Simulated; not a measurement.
Wanted: the native input for a run.

```yaml
Task: band structure
Functional: PBEsol
Potentials_or_basis: all-electron LAPW, scalar-relativistic
Cutoff: 232 eV (chosen from the basis error)
Basis_error_allowed: 0.002 eV/atom
k_mesh: 6 × 6 × 7
Occupations: fermi-dirac, width 0.05 eV
Spin: no spin polarisation
```

Crystal: LaN.

```xyz
4
Lattice="4.4585 0.0000 0.0000 0.0000 4.4585 0.0000 0.0000 0.0000 3.7561" Properties=species:S:1:pos:R:3 pbc="T T T"
La    0.0000    2.2292    2.7739
La    2.2292    0.0000    0.9822
N     0.0000    0.0000    0.0000
N     2.2292    2.2292    0.0000
```

The cell comes from a database or a generator and needn't be the stable form of this composition.

The input as run:

input.yaml

```yaml
crystal:
  lattice:
    - [4.458485, 0.0, 0.0]
    - [0.0, 4.458485, 0.0]
    - [0.0, 0.0, 3.756109]
  atoms:
    - { symbol: La, position: [0.0, 0.5, 0.73851] }
    - { symbol: La, position: [0.5, 0.0, 0.26149] }
    - { symbol: "N", position: [0.0, 0.0, 0.0] }
    - { symbol: "N", position: [0.5, 0.5, 0.0] }
kpoints:
  mp_grid: { grid: [6, 6, 7] }
  band_path:
    path:
      - [0.0, 0.0, 0.0]
      - [0.0, 0.5, 0.0]
      - [0.5, 0.5, 0.0]
      - [0.0, 0.0, 0.0]
      - [0.0, 0.0, 0.5]
      - [0.0, 0.5, 0.5]
      - [0.5, 0.5, 0.5]
      - [0.0, 0.0, 0.5]
    npoints: 12
scf:
  occupations: { method: fermi_dirac, width: 0.05 }
hamiltonian:
  xc: pbesol
  pseudopotentials: { kind: all_electron, lapw: { basis_error: 0.002 } }
output:
  forces: true
  stress: true
  eigenvalues: true
```

Potentials or basis: all-electron LAPW, scalar-relativistic.

The run is started by

```sh
$ dft run input.yaml --threads 4 --pin off --max-ram 12288MiB --backend cpu --events-out ev --progress --plain --runs-dir out
```

Results of the run:

The pressure is -4.1 GPa. The largest force is 0.143 eV/Å, the band gap on the k mesh is 1.63 eV, indirect (least direct gap 1.90 eV) and the band gap along the path is 1.60 eV, indirect (least direct gap 1.90 eV).

Caveat: spin-orbit coupling is left out, which moves the levels of the heavy elements.

Run time: 12 s on 4 threads of AMD EPYC 7B13 (Zen 3), with other jobs on the host, peak memory 0.48 GiB.
